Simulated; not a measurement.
Calculated gradients around a point defect for WCl6 with Sb replacing W

Defect: Sb replacing W, cell charge -1, 28 atoms; a supercell of WCl6 (space group R-3) built from a COD entry, with the ions relaxed around the defect (PBE).

Space group R-3:H (No. 148); a = 12.1760, c = 16.6800 Å, γ = 120.00°.

```csv
site,Wyckoff,site symmetry,x,y,z
Sb,3a,-3.,0.0000,0.0000,0.0000
W,9e,-1,0.1667,0.8333,0.3333
Cl5,18f,1,0.1645,0.9865,0.4133
Cl6,18f,1,0.6659,0.4940,0.4167
Cl7,18f,1,0.8288,0.8194,0.7447
Cl8,18f,1,0.6610,0.9830,0.4140
```

One atom of each set is listed; the run and its k-mesh use a cell of 28 atoms with edges of 8.96, 8.96, 8.96 Å.

Computed with an electronic-structure code: DFT, PBE, plane waves and PAW, scalar-relativistic, 420 eV cutoff, Γ-centred 2×2×2 k-points, Fermi–Dirac smearing 0.01 eV, cell charge -1.

C_Q = eQV_zz/h, which is 24.18 MHz for Q = 1 b and V_zz = 10²¹ V/m²; η = (V_xx − V_yy)/V_zz.

Moments used: Q(121Sb) = -543.0 mb; Q(35Cl) = -81.12 mb. A dash for C_Q marks nuclei without such a moment.

The last gradient column comes from a run on the pure host: its own cell of 7 atoms at the same lattice, PBE, 7×7×7 k-points, ions relaxed with PBE. Small differences can come from the two k-meshes.

(1) What gradients do the nuclei at and around the defect feel?

Answers

(1) The run is not spin-polarised.

| site | atoms alike | distance (Å) | V_zz (10²¹ V/m²) | η | C_Q (MHz) | V_zz (η) in the pure host |
| --- | --- | --- | --- | --- | --- | --- |
| Sb | 1 | 0.00 | -0.059 | 0.00 | 0.772 | W -0.12 (0.00) |
| Cl6 | 6 | 2.40 | 25.6 | 0.02 | -50.2 | 9.76 (0.05) |
| Cl8 | 6 | 4.44 | 9.39 | 0.14 | -18.4 | 9.76 (0.05) |
| Cl7 | 6 | 4.77 | 9.31 | 0.11 | -18.3 | 9.76 (0.05) |
| Cl5 | 6 | 5.58 | 10.31 | 0.07 | -20.2 | 9.76 (0.05) |
| W | 3 | 6.09 | 4.25 | 0.03 | – | -0.12 (0.00) |

Against the pure host, among the host's own atoms, the gradient tensor moves most on Cl6 at 2.40 Å, by 15.84 along its most changed direction (V_zz from 9.76 to 25.6); on W, the farthest listed (6.09 Å), it moves by 4.25. On W the largest value lies along another axis than in the host, so the two V_zz can't be compared directly.

The impurity has 6 Cl at 2.40 Å.

The defect repeats with the cell of 28 atoms, so it feels its images. W lies about as near to a second image as to the first, so V_zz and η there (zeros too) aren't those beside a lone defect. The relaxation keeps the site symmetry -3 of the start, so the impurity can't leave its site; a start off the site could end lower. A uniform background compensates the cell's charge. Without spin–orbit coupling the gradients at and beside W can be off by some per cent, at some sites by more. With these PAW files V_zz is typically within 2 to 3 % of all-electron values, but misses above 10 % occur on Sb.

The relaxation (5 steps) took 2.1 min of wall time (2.1 min of CPU time) and 1.2 GiB at its peak, on 1 thread of Arm Neoverse V1 (aarch64; 8 cores open to the job, memory cap 3.0 GiB, no GPU), a shared host with a load of 0.4 a core.
